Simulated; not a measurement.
The system is BaCd2As2.

```
Ba Cd As
1.0
     4.56045    0.00000    0.00000
    -2.28023    3.94947    0.00000
     0.00000    0.00000    7.75629
Ba Cd As
1 2 2
Direct
  0.00000 0.00000 0.00000
  0.33333 0.66667 0.62900
  0.66667 0.33333 0.37100
  0.33333 0.66667 0.26484
  0.66667 0.33333 0.73516
```

The cell is a database's computed one.

* Program: an electronic-structure code
* Task: relaxation of cell and atoms
* Functional: PBEsol
* Potentials or basis: built-in PAW earlier set
* Cutoff: 550 eV (not typed: the program's choice for these potentials)
* k mesh: 7 × 7 × 4
* Occupations: fermi-dirac, width 0.05 eV
* Spin: no spin polarisation

At the start: volume 27.94 Å³/atom.

Task: Where does the relaxation end?

Result: It ends after 5 steps and the volume is 26.62 Å³/atom (-4.7 %); space group P-3m1 (No. 164, to 0.05 Å).

Step by step:
```tsv
step	energy change (eV)	largest force (eV/Å)	volume (Å³)
1	0.0000	0.0278	139.70
2	-0.0391	0.1019	131.00
3	-0.0482	0.0057	133.27
4	-0.0482	0.0020	133.11
5	-0.0482	0.0020	133.11
```

Final structure:
```
Ba Cd As
1.0
     4.49722    0.00000    0.00000
    -2.24861    3.89471    0.00000
     0.00000    0.00000    7.59956
Ba Cd As
1 2 2
Direct
  0.00000 0.00000 0.00000
  0.33333 0.66667 0.62978
  0.66667 0.33333 0.37022
  0.33333 0.66667 0.26136
  0.66667 0.33333 0.73864
```

Caveat: the plane-wave basis is chosen anew once the cell has moved, so the energies of steps on either side of that aren't comparable; the PAW data sets come from PBE, with cores solved anew for the run's functional, which leaves a small shift of forces and pressure.

The PBEsol cell relaxation behind this (5 atoms in its input) needed 21 s of wall time on 2 threads of Intel Xeon 6975P-C (Granite Rapids), with a peak memory of 0.67 GiB. Command: `dft run input.yaml --threads 2 --pin off --max-ram 5632MiB --backend cpu --events-out ev --progress --plain --runs-dir out`. The host was shared, so the time is rough. The program was a development build.
